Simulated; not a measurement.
## CaGe2Pd2 under changes of volume

One of the cells (18.777 Å³/atom); the others are scaled copies at fixed shape and fractional positions:

```
Pd Ge Ca
1.0
    -2.15458    2.15458    5.05605
     2.15458   -2.15458    5.05605
     2.15458    2.15458   -5.05605
Pd Ge Ca
2 2 1
Direct
  0.25000 0.75000 0.50000
  0.75000 0.25000 0.50000
  0.62379 0.62379 0.00000
  0.37621 0.37621 0.00000
  0.00000 0.00000 0.00000
```

The cell is a database's computed one.

- Program: an electronic-structure code
- Functional: PBE
- Potentials or basis: built-in PAW
- Cutoff: 420 eV (not typed: the program's choice for these potentials)
- k mesh: 9 × 9 × 9
- Occupations: fermi-dirac, width 0.05 eV
- Spin: no spin polarisation

```csv
volume (Å³/atom),energy over the lowest point (meV/atom),pressure (GPa),largest force (eV/Å)
17.650,47.26,10.3,0.508
18.026,?,?,?
18.401,12.30,4.9,0.213
18.777,3.64,2.6,0.084
19.153,0.00,0.6,0.034
19.528,0.84,-1.2,0.142
19.904,5.68,-2.9,0.240
```

Q: What does the run at 18.026 Å³/atom give?

A: Energy over the lowest point 26.61 meV/atom; pressure 7.4 GPa; largest force 0.354 eV/Å.

Worked out: A Birch-Murnaghan fit of order 3 (a polynomial in V^(-2/3)) to the other rows has its minimum at 19.26 Å³/atom with B0 = V·E''(V) = 94 GPa and B' = 4.9 at fixed shape and positions, which overstates the stiffness. It gives 26.59 meV/atom at 18.026 Å³/atom, against the run's 26.61, and -dE/dV = 7.4 GPa, against 7.4.

Energies are extrapolated to zero smearing.

Cost: 7 timed runs behind this (PBE single point; inputs of 5 atoms) needed 2.9 to 4 s of wall time each (median 3.4 s), on 2 threads of AMD EPYC 9B45 (Zen 5). Launch command: `dft run input.yaml --threads 2 --pin off --max-ram 5120MiB --backend cpu --events-out ev --progress --plain --runs-dir out`. The hosts were shared, so the times are rough. The program was a development build.
